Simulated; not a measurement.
# Calculated with an electronic-structure code: Cr$_{3}$Ga, settings compared

The command:

```bash
dft run input.yaml --threads 1 --pin off --max-ram 2560MiB --backend cpu --events-out ev --progress --plain --runs-dir out
```

The input file (plane waves):

```yaml
crystal:
  lattice:
    - [4.677497, 0.0, 0.0]
    - [0.0, 4.677497, 0.0]
    - [0.0, 0.0, 4.677497]
  atoms:
    - { symbol: Cr, position: [0.25, 0.0, 0.5] }
    - { symbol: Cr, position: [0.5, 0.75, 0.0] }
    - { symbol: Cr, position: [0.75, 0.0, 0.5] }
    - { symbol: Cr, position: [0.5, 0.25, 0.0] }
    - { symbol: Cr, position: [0.0, 0.5, 0.75] }
    - { symbol: Cr, position: [0.0, 0.5, 0.25] }
    - { symbol: Ga, position: [0.0, 0.0, 0.0] }
    - { symbol: Ga, position: [0.5, 0.5, 0.5] }
  symmetry: { tolerance: 0.0003 }
kpoints:
  mp_grid: { grid: [4, 4, 4], shift: [0, 0, 0] }
magnetization:
  spin_polarized: false
scf:
  occupations: { method: fermi_dirac }
hamiltonian:
  pseudopotentials: { kind: paw }
  xc: pbe
basis:
  ecutwfc: 420
output:
  forces: true
  stress: true
  eigenvalues: true
```

Origin of the cell: a database entry, scaled a little.

The smearing width isn't typed, so it takes its default of 0.1 eV.

Output of this run (shortened):

```
Pseudopotentials: kind: paw
Pseudopotential: Cr, paw, valence charge 14, recommended cutoff 420 eV (normal), Cr.paw
Pseudopotential: Ga, paw, valence charge 13, recommended cutoff 420 eV (normal), Ga.paw
Functional definition: PBE
  exchange = pbe_x(kappa = kappa, mu = beta*pi^2/3)
  correlation = pbe_c(beta = beta)
Crystal: 8 atoms, lattice volume = 102.339 Å³
Basis set: ecut = 420 eV, 2007 PW (Γ), exchange–correlation on 64×64×64 points (8 copies of the dense FFT grid, shifted against one another)
Bands: 66, of which v1, the nominal top of the filled ones, is band 55 counted from 1 (54 counted from 0)
Symmetry: 48 space group operations
Space group: Pm-3n (ITA 223), of the structure as read, at distance tolerance 1.4e-3 Å
k-points: 10 of 64
[… 4 lines left out …]
Initial density: superposition of atomic densities (neutral atoms: chi_scale 0, normalization atom), corrected by the library's trained network
Functional: x = pbe(κ = 0.804, μ = 0.219515), c = pbe(β = 0.066725)
SCF iter   1: F=—  HF=-27832.727386 eV  Δρ=6.10e-3  dr2=1.43e-2
SCF iter   2: F=—  HF=-27832.724966 eV  Δρ=2.96e-3  dr2=3.32e-3
SCF iter   3: F=—  HF=-27832.725006 eV  Δρ=7.52e-4  dr2=2.71e-4
SCF iter   4: F=—  HF=-27832.725011 eV  Δρ=2.81e-4  dr2=6.78e-5
SCF iter   5: F=—  HF=-27832.725411 eV  Δρ=7.80e-5  dr2=4.08e-6
SCF iter   6: F=—  HF=-27832.725411 eV  Δρ=3.39e-5  dr2=6.39e-7
SCF iter   7: F=-27832.725411 eV  HF=-27832.725411 eV  Δρ=1.08e-5  dr2=5.15e-8
SCF 1 converged in 7 iterations: F = -27832.725411 eV  dr2 = 5.15e-8
SCF converged after 7 iterations
Free energy (F): -27832.725411 eV
Harris-Foulkes:  -27832.725411 eV  (|F-HF|=5.21e-9)
Internal energy: -27832.533286 eV  (E = F + TS)
E sigma→0 (E₀):  -27832.629349 eV
Entropy (-TS):   -0.192124 eV (-24.016 meV/atom)
Fermi energy:    16.626409 eV
--- Per-component energies (eV) ---
  E_band       = -964.725915
  E_kinetic    = 2289.372081
  E_local      = -10654.562872  (includes V_loc(G=0)·N_el)
  E_nonlocal   = 1318.188915
  E_hartree    = 4761.050264
  E_xc         = -978.146004
  E_vxc        = -1187.625638  (∫ρ·V_xc dr)
  E_paw        = -11143.643621  (= ΣΔE_a)
  E_vpaw       = -2252.212128  (= ΣTr[D̂ρ^β])
  E_aug_tail   = 0.001873  (compensation charges beyond the density's cutoff)
  E_ewald      = -13424.793922
  E_smearing   = -0.192124  (= −TS)
  Σ components = -27832.725411   (vs F -27832.725411, Δ=0.00e0)
--- Forces (eV/Å), atoms counted from 1 ---
  atom   1  Cr     0.000000    -0.000000     0.000000
  atom   2  Cr     0.000000     0.000000     0.000000
  atom   3  Cr    -0.000000     0.000000     0.000000
  atom   4  Cr    -0.000000     0.000000     0.000000
  atom   5  Cr    -0.000000    -0.000000     0.000000
  atom   6  Cr    -0.000000     0.000000     0.000000
  atom   7  Ga     0.000000    -0.000000    -0.000000
  atom   8  Ga     0.000000    -0.000000    -0.000000
  max |Σ_I F_I| component: 2.83e-17 eV/Å
--- Stress (GPa, compression-positive) ---
      -10.251147      -0.000000       0.000000
        0.000000     -10.251147       0.000000
        0.000000       0.000000     -10.251147
  P = ⅓ Tr σ = -10.2511 GPa (-102.511 kbar)
```

The same input was run again with these changes:

1. `scf.eigensolver.kind` default → davidson; `scf.initial_density.chi_scale` default → 0.3
2. `scf.occupations.method` fermi_dirac → methfessel_paxton; `scf.occupations.width` default → 0.3
3. `hamiltonian.xc` pbe → lda+u; `scf.max_iter` default → 80

| run | end | SCF iterations | P (GPa) | max force component (eV/Å) | moment (μB) | ΔE(σ→0) (meV/atom) |
| --- | --- | --- | --- | --- | --- | --- |
| base | converged | 7 | -10.25 | 0.000 | – | 0 |
| 1 | converged | 11 | -10.25 | 0.000 | – | 0.00 |
| 2 | converged | 7 | -10.49 | 0.000 | – | 0.14 |
| 3 | input refused | 0 | – | – | – | – |

Energies are compared only where functional, datasets, charge and starting cell are the same.

Not properties of the system: run 2 (too coarse or loose: `scf.occupations.width` = 0.3).

Caveats of the base run: no spin polarisation, so a magnetic state may lie lower; the k mesh is coarse if the cell is a metal.

Run 2: wide smearing.

The base run took 3.3 s on 1 thread of Intel(R) Xeon(R) 6975P-C (Granite Rapids), on a shared host, peak memory 0.42 GiB, from the program's own first density.
